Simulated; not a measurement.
Pd: the effect of functional

Pd:

```
Pd
1.0
     2.76498    0.00000    0.00000
    -1.38249    2.39454    0.00000
     0.00000    0.00000    4.59783
Pd
2
Direct
  0.33333 0.66667 0.25000
  0.66667 0.33333 0.75000
```

This isn't the form of Pd at room conditions, which is fcc.

The cell isn't the ideal one: volume scaled by 0.98.

Alike in all runs:

| Property | Result |
| --- | --- |
| Program | unnamed code |
| Task | single point |
| Potentials or basis | all-electron LAPW, scalar-relativistic |
| Cutoff | 264 eV (chosen from the basis error) |
| Basis error allowed | 0.001 eV/atom |
| k mesh | 11 × 11 × 6 |
| Occupations | fermi-dirac, width 0.05 eV |
| Spin | no spin polarisation |

Q: One run gave: pressure -7.3 GPa. Which functional did it use?
A. LDA
B. r2SCAN
C. PBEsol

A: C.

| functional | pressure (GPa) |
| --- | --- |
| LDA | -12.8 |
| PBEsol | -7.3 |
| r2SCAN | -2.4 |

Runs at the PBE level aren't shown here.

Timing: 3 timed runs behind this (inputs of 2 atoms) needed 22 to 27 s of wall time each, on one thread of Intel Xeon at 2.7 GHz. The hosts were shared with other jobs. The program was a development build.
